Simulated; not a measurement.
# Vibrational response of YTe at 3 GPa

Level of theory: DFT PBEsol, scalar-relativistic, plane waves, PAW. Cutoff 420 eV, 12×12×12 k-points (Γ-centred), Fermi-Dirac smearing of 0.15 eV. No spin polarisation. Phonons by linear response, acoustic sum rule imposed.

The cell, relaxed at 3 GPa:
```
Y Te
1.0
     0.00000    3.00121    3.00121
     3.00121    0.00000    3.00121
     3.00121    3.00121    0.00000
Y Te
1 1
Direct
  0.00000 0.00000 0.00000
  0.50000 0.50000 0.50000
```

In a metal, frequencies and elastic constants depend on the k mesh and the smearing, soft modes and shear constants most.

Optical modes at Γ; i marks an imaginary frequency:
```tsv
frequency (cm⁻¹)	degeneracy
189	3
```

All 3 optical modes at Γ are real: no displacement of atoms at fixed cell lowers the energy to second order. Strains and modes at other wave vectors aren't tested by this run.

Cost: 1 run of about 0.75 core-minutes, on Arm Neoverse V1 (shared hosts).